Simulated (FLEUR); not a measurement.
Here is a FLEUR MaX-R8.1 (later development tree) calculation.

inp.xml

```xml
<?xml version="1.0" encoding="UTF-8" standalone="no"?>
<fleurInput fleurInputVersion="0.39">
   <comment>
      CuF2                                                                                                
   </comment>
   <calculationSetup>
      <cutoffs Kmax="5.33" Gmax="16.5" GmaxXC="16.5" numbands="0"/>
      <scfLoop itmax="100" minDistance="0.0002" maxIterBroyd="50" imix="Anderson" alpha="0.05" precondParam="0.0" spinf="2.0" sdNocoIR="T"/>
      <coreElectrons ctail="T" frcor="F" kcrel="0" coretail_lmax="0"/>
      <xcFunctional name="PBEs" relativisticCorrections="F"/>
      <magnetism jspins="1"/>
      <soc l_soc="F" theta="0.0" phi="0.0" spav="F"/>
      <expertModes spex="0" secvar="F"/>
      <geometryOptimization l_f="F" forcealpha="1.0" forcemix="BFGS" epsdisp="0.00001" epsforce="0.00001"/>
      <ldaU l_linMix="F" mixParam="0.05" spinf="1.0"/>
   </calculationSetup>
   <cell>
      <bzIntegration valenceElectrons="33.0" mode="hist" fermiSmearingEnergy="0.00183747">
         <kPointListSelection listName="default-1"/>
         <!-- k-points included here -->
         <xi:include xmlns:xi="http://www.w3.org/2001/XInclude" href="kpts.xml"> </xi:include>
      </bzIntegration>
      <!-- symmetry operations included here -->
      <xi:include xmlns:xi="http://www.w3.org/2001/XInclude" href="sym.xml"> </xi:include>
      <bulkLattice scale="1.0">
         <bravaisMatrix>
            <row-1>    7.0808245758635699     0.0000000000000000     0.0000000000000000</row-1>
            <row-2>    0.0000000000000000     7.0808245758635699     0.0000000000000000</row-2>
            <row-3>    0.0000000000000000     0.0000000000000000     6.8168184979002033</row-3>
         </bravaisMatrix>
      </bulkLattice>
   </cell>
   <atomSpecies>
      <species name="Copper (Cu)" element="Cu" atomicNumber="29">
         <mtSphere radius="1.84" gridPoints="615" logIncrement="0.02"/>
         <atomicCutoffs lmax="8" lnonsphr="8"/>
         <electronConfig flipSpins="F">
            <coreConfig>(1s1/2) (2s1/2) (2p1/2) (2p3/2)</coreConfig>
            <valenceConfig>(3s1/2) (3p1/2) (3p3/2) (4s1/2) (3d3/2) (3d5/2)</valenceConfig>
            <stateOccupation state="(4s1/2)" spinUp="0.500000" spinDown="0.500000"/>
         </electronConfig>
         <energyParameters s="4" p="4" d="3" f="4"/>
         <ldaU l="2" U="0.0" J="0.0" l_amf="F"/>
         <lo type="SCLO" l="0" n="3" eDeriv="0"/>
         <lo type="SCLO" l="1" n="3" eDeriv="0"/>
         <lo type="SCLO" l="1" n="3" eDeriv="1"/>
         <lo type="SCLO" l="3" n="4" eDeriv="2"/>
      </species>
      <species name="Fluorine (F)" element="F" atomicNumber="9">
         <mtSphere radius="1.41" gridPoints="471" logIncrement="0.023"/>
         <atomicCutoffs lmax="8" lnonsphr="8"/>
         <electronConfig flipSpins="F">
            <coreConfig>(1s1/2)</coreConfig>
            <valenceConfig>(2s1/2) (2p1/2) (2p3/2)</valenceConfig>
            <stateOccupation state="(2p1/2)" spinUp="0.833333" spinDown="0.833333"/>
            <stateOccupation state="(2p3/2)" spinUp="1.666667" spinDown="1.666667"/>
         </electronConfig>
         <energyParameters s="2" p="2" d="3" f="4"/>
         <lo type="SCLO" l="0" n="2" eDeriv="2"/>
         <lo type="SCLO" l="1" n="2" eDeriv="2"/>
         <lo type="SCLO" l="2" n="3" eDeriv="2"/>
      </species>
   </atomSpecies>
   <atomGroups>
      <atomGroup species="Copper (Cu)">
         <relPos label="                   1">.0000000000 .0000000000 .0000000000</relPos>
         <force calculate="T" relaxXYZ="TTT"/>
      </atomGroup>
      <atomGroup species="Fluorine (F)">
         <relPos label="                   2">.0000000000 1.000/2.000 .0000000000</relPos>
         <relPos label="                   3">1.000/2.000 .0000000000 .0000000000</relPos>
         <force calculate="T" relaxXYZ="TTT"/>
      </atomGroup>
   </atomGroups>
   <output dos="F" band="F" slice="F">
      <checks vchk="F" cdinf="F"/>
      <bandDOS minEnergy="-.5*Htr" maxEnergy="0.5*Htr" sigma="0.015" storeEVData="T"/>
      <vacuumDOS vacdos="F" integ="F" star="F" nstars="0" locx1="0.0" locy1="0.0" locx2="0.0" locy2="0.0" nstm="0" tworkf="0.0"/>
      <unfoldingBand unfoldBand="F" supercellX="1" supercellY="1" supercellZ="1"/>
      <plotting iplot="0" polar="F">
         <plot TwoD="T" vec1="  1.0  0.0  0.0" vec2="  0.0  1.0  0.0" vec3="  0.0  0.0  1.0" zero="  0.0  0.0  0.0" file="plot"/>
      </plotting>
      <chargeDensitySlicing numkpt="0" minEigenval="0.0" maxEigenval="0.0" nnne="0" pallst="F"/>
      <specialOutput eonly="F"/>
      <moessbauerParams electricFieldGradient="T" isomerShift="T" coreHyperfine="T" valenceHyperfine="T"/>
      <magneticCircularDichroism mcd="F" energyLo="-10.0" energyUp="0.0"/>
   </output>
  <!-- We include the file relax.xml here to enable relaxations (see documentation) -->
  <xi:include xmlns:xi="http://www.w3.org/2001/XInclude" href="relax.xml"> <xi:fallback/> </xi:include>
</fleurInput>
```

crystal.txt

```
CuF2
&input cartesian=F /
3.7470110000  0.0000000000  0.0000000000
0.0000000000  3.7470110000  0.0000000000
0.0000000000  0.0000000000  3.6073050000
1.8897261246
1.0 1.0 1.0

3
29 0.0000000000  0.0000000000  0.0000000000
9 0.0000000000  0.5000000000  0.0000000000
9 0.5000000000  0.0000000000  0.0000000000

&kpt div1=6 div2=6 div3=6 gamma=T /
```

Potentials or basis: all-electron, FLAPW.

Command:

```console
$ inpgen -f crystal.txt -profile fastHighL
$ # inp.xml edited to the form shown
$ fleur_MPI
```

Task: Predict the band gap on the k mesh.

Result: None (metal or under the smearing width).

Eigenvalues of the final occupation matrices:
| site | spin | trace | eigenvalues |
| --- | --- | --- | --- |
| atom type 1 | 1 | 8.59 | 1.28 1.76 1.84 1.84 1.86 |

Caveat: an odd number of electrons without spin polarisation forces a metal; a magnetic or distorted state may lie lower; the run has no spin polarisation; U without spin polarisation on a metal has little footing.

Run time: the PBEsol+U single point behind this (3 atoms in its input) needed 2.9 min on one thread of Arm Neoverse V2. Launch command: `inpgen -f crystal.txt -profile fastHighL; fleur_MPI`. The host was shared with other jobs.
